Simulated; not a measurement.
EuFe2As2:

```
Eu As Fe
1.0
    -1.95310    1.95310    6.06235
     1.95310   -1.95310    6.06235
     1.95310    1.95310   -6.06235
Eu As Fe
1 2 2
Direct
  0.00000 0.00000 0.00000
  0.63750 0.63750 0.00000
  0.36250 0.36250 0.00000
  0.75000 0.25000 0.50000
  0.25000 0.75000 0.50000
```

* Program: an electronic-structure code
* Task: relaxation of cell and atoms
* Functional: revPBE
* Potentials or basis: built-in PAW
* Cutoff: 420 eV (not typed: the program's choice for these potentials)
* k mesh: 10 × 10 × 10
* Occupations: fermi-dirac, width 0.05 eV
* Spin: collinear spin, ferromagnetic start
* Starting moments: [7.0, 0.0, 0.0, 3.0, 3.0] μB

At the start: volume 18.50 Å³/atom.

Task: How do energy, volume and symmetry change on relaxing?

Result: It ends after 6 steps and the volume is 18.54 Å³/atom (+0.2 %); space group I4/mmm (No. 139, to 0.05 Å); moment 11.84 μB per cell.

Step by step:
```
step  energy change (eV)  largest force (eV/Å)  volume (Å³)
   1              0.0000                0.6683        92.50
   2             -0.0536                0.4300        90.34
   3             -0.0874                0.0233        92.66
   4             -0.0885                0.0037        92.66
   5             -0.0892                0.0046        92.70
   6             -0.0893                0.0046        92.70
```

Final structure:
```yaml
crystal:
  lattice:
    - [-1.94626, 1.94626, 6.11792]
    - [1.94626, -1.94626, 6.11792]
    - [1.94626, 1.94626, -6.11792]
  atoms:
    - { symbol: Eu, position: [0.00000, 0.00000, 0.00000] }
    - { symbol: As, position: [0.62871, 0.62871, 0.00000] }
    - { symbol: As, position: [0.37129, 0.37129, 0.00000] }
    - { symbol: Fe, position: [0.75000, 0.25000, 0.50000] }
    - { symbol: Fe, position: [0.25000, 0.75000, 0.50000] }
```

Caveat: the plane-wave basis is chosen anew once the cell has moved, so the energies of steps on either side of that aren't comparable; without U or exact exchange the f levels are misplaced, which can close gaps and shift moments and volumes; only a ferromagnetic start was run, and an antiferromagnetic order may lie lower in energy; the PAW data sets come from PBE, with cores solved anew for the run's functional, which leaves a small shift of forces and pressure.

Timing: the revPBE cell relaxation behind this (5 atoms in its input) took 3.1 min of wall time on 2 threads of Intel Xeon 6975P-C (Granite Rapids), with a peak memory of 1.3 GiB. Command: `dft run input.yaml --threads 2 --pin off --max-ram 5632MiB --backend cpu --events-out ev --progress --plain --runs-dir out`. The host was shared, and the program was a development build.
